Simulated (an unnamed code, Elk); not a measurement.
Files that Elk wrote for Ta, in atomic units. Theory: DFT, PBE, all-electron APW+lo, Dirac cores, scalar-relativistic bands in Elk 11.2.3 with local patches.

```xyz
1
Lattice="-1.6513 1.6513 1.6513 1.6513 -1.6513 1.6513 1.6513 1.6513 -1.6513" Properties=species:S:1:pos:R:3 pbc="T T T"
Ta    0.0000    0.0000    0.0000
```

The cell is COD entry 1541266, as deposited and not checked against the literature; nothing was relaxed.

The runs use a Γ-centred 12×12×12 k mesh, Fermi–Dirac smearing of 0.0544 eV, R·Kmax = 8 on the mean sphere radius, lmax = 10, no spin polarisation; the unnamed code's LAPW agrees with Elk's plain run of this crystal in finding no gap (where the two part, Elk's levels and gaps are left out).

EVALCORE.OUT

```
Species :    1 (Ta), atom :    1
 n =  1, l =  0, k =  1 :   -2471.854251    
 n =  2, l =  0, k =  1 :   -423.8677499    
 n =  2, l =  1, k =  1 :   -405.0141355    
 n =  2, l =  1, k =  2 :   -358.3293316    
 n =  3, l =  0, k =  1 :   -96.59155090    
 n =  3, l =  1, k =  1 :   -88.22320581    
 n =  3, l =  1, k =  2 :   -78.17199322    
 n =  3, l =  2, k =  2 :   -64.06414136    
 n =  3, l =  2, k =  3 :   -61.87510952    
 n =  4, l =  0, k =  1 :   -19.16886647    
 n =  4, l =  1, k =  1 :   -15.72026874    
 n =  4, l =  1, k =  2 :   -13.40601270    
 n =  4, l =  2, k =  2 :   -7.745021082    
 n =  4, l =  2, k =  3 :   -7.319889352
```

LINENGY.OUT

```
Species : 1 (Ta), atom : 1
 APW functions :
  l = 0, energy derivative = 0 :   0.1500000000    
  l = 1, energy derivative = 0 :   0.1500000000    
  l = 2, energy derivative = 0 :   0.1500000000    
  l = 3, energy derivative = 0 :   0.1500000000    
  l = 4, energy derivative = 0 :   0.1500000000    
  l = 5, energy derivative = 0 :   0.1500000000    
  l = 6, energy derivative = 0 :   0.1500000000    
  l = 7, energy derivative = 0 :   0.1500000000    
  l = 8, energy derivative = 0 :   0.1500000000    
  l = 9, energy derivative = 0 :   0.1500000000    
  l = 10, energy derivative = 0 :   0.1500000000    
 local-orbital functions :
  l.o. = 1, l = 0, energy derivative = 0 :   0.1500000000    
  l.o. = 1, l = 0, energy derivative = 1 :   0.1500000000    
  l.o. = 2, l = 1, energy derivative = 0 :   0.1500000000    
  l.o. = 2, l = 1, energy derivative = 1 :   0.1500000000    
  l.o. = 3, l = 2, energy derivative = 0 :   0.1500000000    
  l.o. = 3, l = 2, energy derivative = 1 :   0.1500000000    
  l.o. = 4, l = 3, energy derivative = 0 :   0.1500000000    
  l.o. = 4, l = 3, energy derivative = 1 :   0.1500000000    
  l.o. = 5, l = 3, energy derivative = 0 :   0.1500000000    
  l.o. = 5, l = 3, energy derivative = 0 :  -0.2453988516    
  l.o. = 6, l = 0, energy derivative = 0 :   0.1500000000    
  l.o. = 6, l = 0, energy derivative = 0 :   -2.015408850    
  l.o. = 7, l = 1, energy derivative = 0 :   0.1500000000    
  l.o. = 7, l = 1, energy derivative = 0 :  -0.7778547043    
  l.o. = 8, l = 3, energy derivative = 0 :   0.1500000000    
  l.o. = 8, l = 3, energy derivative = 1 :   0.1500000000    
  l.o. = 8, l = 3, energy derivative = 2 :   0.1500000000
```

Q: The reference level, the Fermi level, lies at 0.44700 Ha. How far below it, in eV, is the 3d5/2 level of the first atom?

A: 1695.9 eV.

Wall-clock: unnamed code, 27 s, on one thread (processor not recorded). The unnamed code was a development build.
